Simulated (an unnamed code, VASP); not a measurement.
**MoPO5: VASP beside the unnamed code**

One calculation is typed for both programs; each brings its own data sets. How far apart do they land? The two relaxations start from unlike cells of this crystal (the structure described is the unnamed code's start), so only their ends are compared.

Main program and level: unnamed code; plane waves, with VASP 6.6.1 beside it; PBEsol, DFT+U.

## Step 1: Starting point

It takes space group P4/n (No. 85, tetragonal). Conventional cell: a = 6.206 Å, b = 6.206 Å, c = 4.214 Å, α = 90.00°, β = 90.00°, γ = 90.00°. Mo has 5 O at 1.68 to 1.98 Å nearest. Nearest to P lie 4 O at 1.53 Å. Nearest to O lie 1 P at 1.53 Å and 1 Mo at 1.98 Å. Nearest to O lie 1 Mo at 1.68 Å. Farther neighbours and most contacts between anions are not listed.

## Step 2: unnamed code: relaxation of cell and atoms, PBEsol, DFT+U

The unnamed code runs on its default PAW (the set named soft_2) files.

The relaxed volume is the usual yardstick between codes: in a stiff, nearly cubic crystal its relative difference is about their pressure difference at one cell divided by the bulk modulus.

Input file input.yaml:

```yaml
crystal:
  lattice:
    - [6.20613052, 0.0, 0.0]
    - [0.0, 6.20613052, 0.0]
    - [0.0, 0.0, 4.21419894]
  atoms:
    - { symbol: Mo, position: [0.0, 0.5, 0.80537264], spin: 1.0 }
    - { symbol: Mo, position: [0.5, 0.0, 0.19462736], spin: 1.0 }
    - { symbol: P, position: [0.5, 0.5, 0.5] }
    - { symbol: P, position: [0.0, 0.0, 0.5] }
    - { symbol: O, position: [0.69291318, 0.55586234, 0.70942399] }
    - { symbol: O, position: [0.05586234, 0.80708682, 0.70942399] }
    - { symbol: O, position: [0.94413766, 0.19291318, 0.70942399] }
    - { symbol: O, position: [0.30708682, 0.44413766, 0.70942399] }
    - { symbol: O, position: [0.5, 0.0, 0.79686134] }
    - { symbol: O, position: [0.0, 0.5, 0.20313866] }
    - { symbol: O, position: [0.19291318, 0.05586234, 0.29057601] }
    - { symbol: O, position: [0.55586234, 0.30708682, 0.29057601] }
    - { symbol: O, position: [0.44413766, 0.69291318, 0.29057601] }
    - { symbol: O, position: [0.80708682, 0.94413766, 0.29057601] }
kpoints:
  mp_grid: { grid: [4, 4, 6] }
hamiltonian:
  xc: pbesol
  hubbard:
    sites: [{ species: Mo, l: d, u_eff: 4.38 }]
    projectors: ortho-atomic
scf:
  occupations: { method: gaussian, width: 0.02 }
output:
  forces: true
  stress: true
  eigenvalues: true
  populations: true
magnetization:
  spin_polarized: true
relax:
  adjacent_minimum: "off"
  f_tol: 0.005
  max_steps: 60
  cell: { stress_tol: 0.03 }
```

Started as:

```
$ dft run input.yaml --threads 4 --pin off --max-ram 16384MiB --backend cpu --events-out ev --progress --plain --runs-dir out
```

Numbers of over 12 decimals in the logs are rounded to 6 here.

Output:

```text
Engine: dft, aarch64-unknown-linux-gnu
Pseudopotentials: kind: paw
Pseudopotential: Mo, paw, valence charge 14, recommended cutoff 420 eV (normal), Mo.paw
Pseudopotential: P, paw, valence charge 5, recommended cutoff 420 eV (normal), P.paw
Pseudopotential: O, paw, valence charge 6, recommended cutoff 420 eV (normal), O.paw
Functional definition: PBEsol
  exchange = pbesol_x
  correlation = pbesol_c
Crystal: 14 atoms, lattice volume = 162.314 Å³
Basis set: ecut = 420 eV, 3179 PW (Γ), exchange–correlation on 90×90×60 points (8 copies of the dense FFT grid, shifted against one another)
Bands: 64, of which v1, the nominal top of the filled ones, is band 49 counted from 1 (48 counted from 0)
Symmetry: 8 space group operations
Space group: P4/n (ITA 85), of the structure as read, at distance tolerance 5.5e-5 Å
Magnetic group: BNS 85.59 (UNI 719), of the structure as read, at distance tolerance 5.5e-5 Å
k-points: 24 of 96
Non-local potential: Mo, projectors of the file, l = 0: 3, l = 1: 2, l = 2: 2, l = 3: 1
Non-local potential: P, projectors of the file, l = 0: 2, l = 1: 2, l = 2: 2
Non-local potential: O, projectors of the file, l = 0: 2, l = 1: 2, l = 2: 1
PAW form: soft (Blöchl's): semilocal exchange-correlation on the pseudo side does not see the compensation charge
PAW frozen core: Mo, regenerated for the run's functional, and the local potential with it (the file was generated under x = pbe(κ = 0.804, μ = 0.219515), c = pbe(β = 0.066725))
PAW frozen core: P, regenerated for the run's functional, and the local potential with it (the file was generated under x = pbe(κ = 0.804, μ = 0.219515), c = pbe(β = 0.066725))
PAW frozen core: O, regenerated for the run's functional, and the local potential with it (the file was generated under x = pbe(κ = 0.804, μ = 0.219515), c = pbe(β = 0.066725))
PAW one-centre angular grid: Mo, 590 points (default); XC on 64 Gauss nodes
PAW one-centre angular grid: P, 110 points (default); XC on 64 Gauss nodes
PAW one-centre angular grid: O, 110 points (default); XC on 64 Gauss nodes
Initial density: superposition of atomic densities (chi_scale 0.1, normalization cell, long waves kept (reshape's long-wave potential 0.01 eV rms))
Starting moments: Σ|m| = 2 μB on 2 of 14 sites
Initial wavefunctions: pseudopotential atomic-orbital guess
Functional: x = pbesol(κ = 0.804, μ = 0.123457), c = pbesol(β = 0.046)
SCF iter   1: F=—  HF=-16885.008530 eV  |F-HF|=—  |Δ(HF+E_count)|=         —  Δρ=7.52e-2 (↑7.29e-2 ↓7.52e-2)  dr2=3.56e1  dr2_m=3.92e-1  M=2.000 μB ∫|m|=2.476 μB  β_m=1.00  ethr=3.10e-3  ⟨swp⟩=7.8  Hψ=14420  notcnv=0  defer=5
preconditioner: auto → Resta (q_TF=auto, 2.508 Å⁻¹)  ε∞=4.0  [insulator: Δε(μ)=0.624 eV  Ē_g=15.262 eV  σ=0.020 eV  W_gap=1.00  n_scr=38 (ndim 8)  ℏωp=26.4 eV  f_vac=0.000  D(μ)=0.00/eV (n_scr^D=0)  ε∞_Penn≈4.0]
spin=Collinear: Resta preconditioning applied to the charge; magnetization (m = ρ↑ − ρ↓) channel mixes plain (no charge-response kernel on spin).
SCF iter   2: F=—  HF=-16878.854412 eV  |F-HF|=—  |Δ(HF+E_count)|=    6.15e0  Δρ=3.37e-2 (↑3.34e-2 ↓3.37e-2)  dr2=6.59e0  dr2_m=1.09e-2  M=2.000 μB ∫|m|=2.614 μB  β_m=1.00  ethr=3.10e-3  ⟨swp⟩=3.1  Hψ=6510  notcnv=0  defer=369
SCF iter   3: F=—  HF=-16877.864398 eV  |F-HF|=—  |Δ(HF+E_count)|=   9.90e-1  Δρ=1.81e-2 (↑1.81e-2 ↓1.81e-2)  dr2=7.80e-1  dr2_m=1.88e-3  M=2.000 μB ∫|m|=2.644 μB  β_m=1.00  ethr=3.10e-3  ⟨swp⟩=2.9  Hψ=5328  notcnv=0  defer=371
SCF iter   4: F=—  HF=-16877.932614 eV  |F-HF|=—  |Δ(HF+E_count)|=   6.82e-2  Δρ=8.58e-3 (↑8.58e-3 ↓8.07e-3)  dr2=2.68e-1  dr2_m=4.57e-4  M=2.000 μB ∫|m|=2.593 μB  β_m=0.30  ethr=7.96e-4  ⟨swp⟩=2.8  Hψ=4094  notcnv=0  defer=367
SCF iter   5: F=—  HF=-16878.021995 eV  |F-HF|=—  |Δ(HF+E_count)|=   8.94e-2  Δρ=5.00e-3 (↑4.48e-3 ↓5.00e-3)  dr2=1.67e-1  dr2_m=2.70e-4  M=2.000 μB ∫|m|=2.587 μB  β_m=1.00  ethr=2.74e-4  ⟨swp⟩=3.0  Hψ=4939  notcnv=0  defer=367
SCF iter   6: F=—  HF=-16878.029843 eV  |F-HF|=—  |Δ(HF+E_count)|=   7.85e-3  Δρ=1.39e-3 (↑1.11e-3 ↓1.39e-3)  dr2=6.53e-3  dr2_m=2.61e-4  M=2.000 μB ∫|m|=2.547 μB  β_m=0.30  ethr=1.71e-4  ⟨swp⟩=2.2  Hψ=4290  notcnv=0  defer=367
SCF iter   7: F=—  HF=-16878.053943 eV  |F-HF|=—  |Δ(HF+E_count)|=   2.41e-2  Δρ=8.91e-4 (↑6.98e-4 ↓8.91e-4)  dr2=1.41e-3  dr2_m=3.82e-4  M=2.000 μB ∫|m|=2.525 μB  β_m=0.30  ethr=6.66e-6  ⟨swp⟩=2.5  Hψ=4463  notcnv=0  defer=367
SCF iter   8: F=—  HF=-16878.067638 eV  |F-HF|=—  |Δ(HF+E_count)|=   1.37e-2  Δρ=8.64e-4 (↑8.64e-4 ↓3.90e-4)  dr2=1.37e-3  dr2_m=4.51e-4  M=2.000 μB ∫|m|=2.506 μB  β_m=0.30  ethr=1.44e-6  ⟨swp⟩=2.1  Hψ=4942  notcnv=0  defer=367
SCF iter   9: F=—  HF=-16878.074180 eV  |F-HF|=—  |Δ(HF+E_count)|=   6.54e-3  Δρ=7.10e-4 (↑7.10e-4 ↓3.78e-4)  dr2=3.96e-4  dr2_m=4.15e-4  M=2.000 μB ∫|m|=2.492 μB  β_m=0.30  ethr=1.40e-6  ⟨swp⟩=2.2  Hψ=3967  notcnv=0  defer=367
[...]
an SCF from antiferromagnetic starting moments (-2.00, 2.00, 0.00, 0.00, 0.00, 0.00, 0.00, 0.00, 0.00, 0.00, 0.00, 0.00, 0.00, 0.00 Bohr magnetons, atom by atom) was not made, so that it is not known whether that order lies lower: the deck asks for what bars it, or types moments that do (magnetization.spin_polarized, in the input reference, names some of the keys), or the run goes by scf.lower_state_search: light, the default, which as a rule tries one only behind a close that has lost an order of both signs, or on which an open d or half-filled 4f shell of a PAW file has lost a moment that was set nearer to Hund's than to what is left; [rest of the remark cut]
SCF converged after 7 iterations
Magnetization: 2.0000 μB (50.0000 up, 48.0000 down)
Absolute magnetization: 2.4264 μB (∫|ρ↑−ρ↓|, with the PAW one-centre terms)
Spin contamination: 0.0170 ħ² per cell (⟨S²⟩ above its minimum at these occupations)
Per-site moments (μB) at R_I (Å): [(0.423050, 0.695339), (0.423050, 0.695339), (0.00529446, 0.634561), (0.00529446, 0.634561), (0.012780, 0.634561), (0.012780, 0.634561), (0.012780, 0.634561), (0.012780, 0.634561), (-0.067009, 0.695339), (-0.067009, 0.695339), (0.012780, 0.634561), (0.012780, 0.634561), (0.012780, 0.634561), (0.012780, 0.634561)]
Free energy (F): -16878.112767 eV
Harris-Foulkes:  -16878.112767 eV  (|F-HF|=7.28e-12)
Internal energy: -16878.112767 eV  (E = F + TS)
E sigma→0 (E₀):  -16878.112767 eV
Fermi energy:    8.160736 eV
--- Per-component energies (eV) ---
  E_band       = -643.726544
  E_kinetic    = 2789.377899
  E_local      = -6796.775935  (includes V_loc(G=0)·N_el)
  E_nonlocal   = 830.777832
  E_hartree    = 2353.039590
  E_xc         = -1212.192092
  E_vxc        = -1508.636012  (∫ρ·V_xc dr)
  E_hubbard    = 8.737130  (on-site DFT+U / exact-exchange correction)
  E_vhub       = -0.017142  (the Hubbard potential's part of the band-sum identity)
  E_paw        = -8921.305467  (= ΣΔE_a)
  E_vpaw       = -664.557154  (= ΣTr[D̂ρ^β])
  E_aug_tail   = 0.024805  (compensation charges beyond the density's cutoff)
  E_ewald      = -5930.660199
  E_core_change = 0.863670  (= ΣΔE_core)
  E_smearing   = -0.000000  (= −TS)
  E_closure    = -0.000000  (closes the sum)
  Σ components = -16878.112767   (vs F -16878.112767, Δ=0.00e0)
--- Forces (eV/Å), atoms counted from 1 ---
  atom   1  Mo     0.00000000     0.00000000     0.00038997
  atom   2  Mo     0.00000000     0.00000000    -0.00038997
  atom   3  P     -0.00000000     0.00000000     0.00000000
  atom   4  P      0.00000000     0.00000000     0.00000000
  atom   5  O     -0.00380143     0.00015144    -0.00053755
  atom   6  O      0.00015144     0.00380143    -0.00053755
  atom   7  O     -0.00015144    -0.00380143    -0.00053755
  atom   8  O      0.00380143    -0.00015144    -0.00053755
  atom   9  O      0.00000000     0.00000000    -0.00146846
  atom  10  O      0.00000000     0.00000000     0.00146846
  atom  11  O     -0.00380143     0.00015144     0.00053755
  atom  12  O      0.00015144     0.00380143     0.00053755
  atom  13  O     -0.00015144    -0.00380143     0.00053755
  atom  14  O      0.00380143    -0.00015144     0.00053755
  max |Σ_I F_I| component: 7.81e-18 eV/Å
--- Stress (GPa, compression-positive) ---
        0.000088      -0.000005       0.000000
        0.000005       0.000088       0.000000
        0.000000       0.000000       0.024805
  P = ⅓ Tr σ = 0.0083 GPa (0.083 kbar)
--- Band table (eV; the first three rows and the last of 48) ---
  k-point 0 ↑: bands = [... 45 lower, 5.2035, 5.2035, 5.6585, 6.4273, 6.9469, 9.5964, 9.5964, 9.6247, ... 11 higher]
  k-point 1 ↑: bands = [... 45 lower, 5.3387, 5.3387, 5.6218, 6.3429, 7.0101, 9.6617, 9.6617, 9.7567, ... 11 higher]
  k-point 2 ↑: bands = [... 45 lower, 5.5202, 5.5822, 5.5822, 6.2045, 7.1039, 9.8660, 9.8660, 9.9817, ... 11 higher]
  k-point 23 ↓: bands = [... 45 lower, 5.2731, 5.7693, 5.7693, 10.0954, 10.0954, 10.1428, 10.1428, 10.4273, ... 11 higher]
Occupation matrices written to <dir>
--- Relaxed structure (9 steps of the walk, 9 accepted, 2 SCFs on fresh bases) ---
  F+E_penalty+E_count = -16878.11276716 eV   max|allowed force component| = 3.801e-3 eV/Å   (the final SCF, on the basis selected at the relaxed cell)
  cell:  # Å, volume = 163.4863 Å³
    - [6.208762, 0, 0.0]
    - [0, 6.208762, 0.0]
    - [0.0, 0.0, 4.241030]
  atoms:
    - { symbol: Mo, position: [0, 0.500000, 0.804137] }
    - { symbol: Mo, position: [0.500000, 0, 0.195863] }
    - { symbol: P, position: [0.500000, 0.500000, 0.500000] }
    - { symbol: P, position: [0, 0, 0.500000] }
    - { symbol: O, position: [0.693498, 0.559718, 0.708999] }
    - { symbol: O, position: [0.059718, 0.806502, 0.708999] }
    - { symbol: O, position: [0.940282, 0.193498, 0.708999] }
    - { symbol: O, position: [0.306502, 0.440282, 0.708999] }
    - { symbol: O, position: [0.500000, 0, 0.798396] }
    - { symbol: O, position: [0, 0.500000, 0.201604] }
    - { symbol: O, position: [0.193498, 0.059718, 0.291001] }
    - { symbol: O, position: [0.559718, 0.306502, 0.291001] }
    - { symbol: O, position: [0.440282, 0.693498, 0.291001] }
    - { symbol: O, position: [0.806502, 0.940282, 0.291001] }
--- Löwdin populations: 14 sites ---
  site symbol       q [e]    m [muB]
     0     Mo     12.3349     0.9486
     1     Mo     12.3349     0.9486
     2      P      2.8199     0.0222
     3      P      2.8199     0.0222
     4      O      6.7253     0.0230
     5      O      6.7253     0.0230
     6      O      6.7253     0.0230
     7      O      6.7253     0.0230
     8      O      6.4023    -0.0904
     9      O      6.4023    -0.0904
    10      O      6.7253     0.0230
    11      O      6.7253     0.0230
    12      O      6.7253     0.0230
    13      O      6.7253     0.0230
  spilling = 0.011052 (of n_electrons = 98.000000)
```

Wall time 2 min (4 threads of Arm Neoverse V2, shared host); peak memory 1 GiB.

(Continued in part 2 of 2.)

[Lines on the potential files, build, host, timing and source positions are cut from VASP's logs without a mark.]

[Logs are printed without paths, hosts, clocks, repeated set-up lines and the standing remarks that a program may print on its own settings, such as how far it seeks lower states.]

[Hosts, paths, dates, database ids (printed as entryN), source tags and the programs' standing remarks are cut or masked in the printed files.]

[VASP runs that did not converge can be left out without a line of their own.]
